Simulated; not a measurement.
## Straining Ga2Cu

Theory: DFT r2SCAN, scalar-relativistic, plane waves, PAW. Settings: 500 eV cutoff, 18×18×10 k-mesh, Gaussian smearing of 0.10 eV, no spin polarisation.

The relaxed crystal:

```yaml
crystal:
  lattice:
    - [2.82023, 0.00000, 0.00000]
    - [0.00000, 2.82023, 0.00000]
    - [0.00000, 0.00000, 5.73426]
  atoms:
    - { symbol: Ga, position: [0.50000, 0.50000, 0.28280] }
    - { symbol: Ga, position: [0.50000, 0.50000, 0.71720] }
    - { symbol: Cu, position: [0.00000, 0.00000, 0.00000] }
```

Deformation: biaxial strain in the a-b plane, with the length and tilt of c and the atoms relaxed, all within the symmetry that the strain leaves. Energies are extrapolated to zero smearing. Stress is positive in compression, on the Cartesian axes of the cell above. On this cell's mesh the reference holds a stress of up to 0.31 GPa.

Strains computed: -4.5, -3.0, -1.5, +1.5, +3.0, +4.5 %.

Question: At which strain does the energy stand 2.7 meV/atom over the relaxed crystal with σxx = 2.36, σyy = 2.36, σzz = 0.01 GPa?

Answer: -1.5 %.

Wall-clock times with 3 atoms in the input, where recorded: r2SCAN single point, 29 s on one thread of virtual AMD Turin (Zen 5); r2SCAN cell relaxation (6 runs), 3.1 to 4.1 min each on one thread of Arm Neoverse V2. This isn't a like-for-like benchmark. The hosts were shared with other jobs. The program was a development build.
